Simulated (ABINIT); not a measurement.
Mn3Si:

```
Mn Si
1.0
     0.00000    2.86100    2.86100
     2.86100    0.00000    2.86100
     2.86100    2.86100    0.00000
Mn Si
3 1
Direct
  0.75000 0.75000 0.75000
  0.25000 0.25000 0.25000
  0.50000 0.50000 0.50000
  0.00000 0.00000 0.00000
```

Base run:

| Quantity | Value |
| --- | --- |
| Program | ABINIT 10.8.3 (patched build) |
| Functional | PBEsol |
| Potentials or basis | JTH PAW PBE v2.0 |
| Cutoff | 707 eV |
| k mesh | 6 × 6 × 6 |
| Occupations | fermi-dirac, width 0.05 eV |
| Spin | collinear spin, ferromagnetic start |
| Starting moments | [4.0, 4.0, 4.0, 0.0] μB |

Its results: band gap on the k mesh none (metal or under the smearing width); pressure -15.1 GPa; net moment 1.03 μB per cell; site moments Mn -0.81, +2.55; Si +0.03 μB.

**Question.** The run is repeated on the same cell with these changes: k mesh from 6 × 6 × 6 to 3 × 3 × 3. What comes out?

**Answer.** Band gap on the k mesh none (metal or under the smearing width); pressure -19.8 GPa; net moment 1.64 μB per cell; site moments Mn -0.27, +2.11; Si +0.01 μB.

Caveats: some runs use coarse meshes; so large a pressure means that the cell lies far from this level's equilibrium, or that cutoff or potentials fall short; the potentials were made for another functional, which shifts forces and pressure.

Time and hardware: of two timed runs behind this (PBEsol single point; inputs of 4 atoms), the shorter took 2 min of wall time and the longer 12 min, on one thread of Arm Neoverse V1. Launch command: `abinit run.abi > log 2>&1`. The hosts were shared with other jobs.
